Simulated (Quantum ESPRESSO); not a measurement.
Crystal: CoH.

```
Co H
1.0
     0.00000    1.84296    1.84296
     1.84296    0.00000    1.84296
     1.84296    1.84296    0.00000
Co H
1 1
Direct
  0.00000 0.00000 0.00000
  0.50000 0.50000 0.50000
```

The cell comes from a database or a generator and needn't be the stable form of this composition.

```yaml
Program: Quantum ESPRESSO 7.5
Task: single point
Functional: PBE
Potentials_or_basis: SSSP 1.3 efficiency PBE
Cutoff: 816 eV
Density_cutoff: 6531 eV
k_mesh: 12 × 12 × 12
Occupations: fermi-dirac, width 0.05 eV
Spin: collinear spin, ferromagnetic start
Starting_moments: "[2.0, 0.0] μB"
```

On this cell: pressure 2.7 GPa; largest force zero by symmetry; net moment 1.20 μB per cell; site moments Co +1.21; H -0.02 μB; band gap on the k mesh none (metal or under the smearing width).

The same run follows on a disturbed copy (atoms moved at random, drawn with an rms of 0.05 Å):

```xyz
2
Lattice="0.0000 1.8430 1.8430 1.8430 0.0000 1.8430 1.8430 1.8430 0.0000" Properties=species:S:1:pos:R:3 pbc="T T T"
Co   -0.0460   -0.0039    0.0062
H     1.8637    1.8603    1.8689
```

Question: What does the disturbed cell give?

Answer: The energy (extrapolated to zero smearing) moves by +2.4 meV/atom; pressure 3.0 GPa; largest force 0.134 eV/Å; net moment 1.20 μB per cell; site moments Co +1.19; H -0.02 μB; band gap on the k mesh none (metal or under the smearing width).

Forces in eV/Å, atoms in the order of the input:
```
Co   0.124  0.037  0.034
H   -0.124 -0.037 -0.034
```

Stress tensor (GPa, compression positive):
```
 3.56 -0.03 -0.03
-0.03  2.79 -0.01
-0.03 -0.01  2.77
```

Time and hardware: of two timed runs behind this (PBE single point; inputs of 2 atoms), the shorter took 28 s of wall time and the longer 4.9 min, on one thread of Arm Neoverse V1. Launch command: `OMP_NUM_THREADS=1 pw.x -in pw.in > pw.out`. The hosts were shared with other jobs, which can slow a run.
